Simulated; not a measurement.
Point defect: Sn on a Mg site in MgO

Theory: DFT PBE, scalar-relativistic, plane waves, PAW. (420 eV cutoff, 2×2×2 k-mesh, shifted by half a step, Gaussian smearing of 0.01 eV, collinear spin in charge +1 alone)

Host crystal, relaxed:

```xyz
2
Lattice="0.0000 2.1268 2.1268 2.1268 0.0000 2.1268 2.1268 2.1268 0.0000" Properties=species:S:1:pos:R:3 pbc="T T T"
Mg    0.0000    0.0000    0.0000
O     2.1268    2.1268    2.1268
```

Supercell of 32 atoms, rows in host cell vectors: 1 -3 1; 1 1 1; -3 1 1. Atoms relax at the host's cell, keeping the symmetry that the supercell leaves at the site. The cell is small, so energies carry finite-size errors of tenths of an eV. The host's Kohn–Sham gap is 4.46 eV.

Defect: Sn on a Mg site at (0.000, 0.000, 0.000) of the host cell, charge +2.

Q: Give the relaxed supercell.

A:
```
Sn Mg O
1.0
    -4.25359    4.25359   -4.25359
     4.25359    4.25359    4.25359
     4.25359   -4.25359   -4.25359
Sn Mg O
1 15 16
Direct
  0.25000 0.75000 0.00000
  0.99500 0.00500 0.00000
  0.50500 0.75000 0.74500
  0.75000 0.25000 0.00000
  0.25000 0.00500 0.74500
  0.50500 0.49500 0.00000
  0.99500 0.24000 0.74500
  0.75000 0.75000 0.50000
  0.50500 0.00500 0.51000
  0.74000 0.49500 0.74500
  0.99500 0.75000 0.25500
  0.25000 0.25000 0.50000
  0.99500 0.49500 0.49000
  0.76000 0.00500 0.25500
  0.50500 0.26000 0.25500
  0.25000 0.49500 0.25500
  0.25000 0.50395 0.75395
  0.00395 0.75000 0.75395
  0.50000 0.50000 0.50000
  0.75000 0.00000 0.75000
  0.25000 0.75000 0.50000
  0.50000 0.25000 0.75000
  0.00000 0.00000 0.50000
  0.75000 0.50000 0.25000
  0.49605 0.75000 0.24605
  0.75000 0.25000 0.50000
  0.00395 0.50395 0.00000
  0.25000 0.99605 0.24605
  0.00000 0.25000 0.25000
  0.75000 0.75000 0.00000
  0.49605 0.99605 0.00000
  0.25000 0.25000 0.00000
```
Around the defect: 6 O at 2.09 Å. The run ended with a moment of 0.00 μB (no spin polarisation).

Wall time of the runs with 32 atoms in the input, where recorded: PBE single point, 2.4 s; PBE relaxation (3 runs), 17 to 34 s each. They ran on 4 threads of Arm Neoverse V1. Launch command: `dft run input.yaml --threads 4 --pin off --max-ram 6144MiB --backend cpu --events-out ev --progress --plain --runs-dir out`. This isn't a like-for-like benchmark. The machines were shared, and the program was a development build.
